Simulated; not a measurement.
# Equation of state of ScS

```yaml
crystal:
  lattice:
    - [0.00000, 2.58300, 2.58300]
    - [2.58300, 0.00000, 2.58300]
    - [2.58300, 2.58300, 0.00000]
  atoms:
    - { symbol: Sc, position: [0.50000, 0.50000, 0.50000] }
    - { symbol: S, position: [0.00000, 0.00000, 0.00000] }
```

The cell is COD entry 1539525, as deposited and not checked against the literature; nothing was relaxed.

Spin polarisation is left out, and whether a magnetic state lies lower isn't shown here.

All numbers are computed: DFT, PBE, all-electron LAPW, scalar-relativistic; DFT, PBE, PAW with the program's default frozen-core files, scalar-relativistic.

For LAPW: a Γ-centred 10×10×10 k mesh, Fermi–Dirac smearing of 0.02 eV, basis error target 0.25 meV/atom, no spin polarisation. PAW takes a cutoff of 420 eV at this cell. The runs share mesh, smearing and spin set-up. Plane-wave (PAW) pressures include the program's estimate of the Pulay term.

The cell above is scaled evenly, with fractional coordinates and shape held.

```tsv
V/V(cell)	V (Å³/atom)	P, LAPW (GPa)	P, PAW (GPa)
0.9405	16.208	10.97	10.96
0.9700	16.716	?	?
1.0000	17.233	3.12	3.11
1.0300	17.750	-0.02	-0.03
1.0600	18.267	-2.71	-2.71
```

Fill in the row V/V(cell) = 0.9700.

P, LAPW (GPa) = 6.78, P, PAW (GPa) = 6.77.

What do Birch–Murnaghan fits to the pressures give?

LAPW: V0 = 17.75 Å³/atom, B0 = 100 GPa, B0′ = 4.3; PAW: V0 = 17.75 Å³/atom, B0 = 100 GPa, B0′ = 4.3.

PAW's V0 lies -0.01 % from the all-electron value and its B0 0.0 %. Symmetry fixes shape and coordinates here, so this is the relaxed modulus.

Run times: 10 timed runs behind this (inputs of 2 atoms) took 3.3 to 19 s of wall time each (median 10 s), on one thread (processor not recorded). The program was a development build.
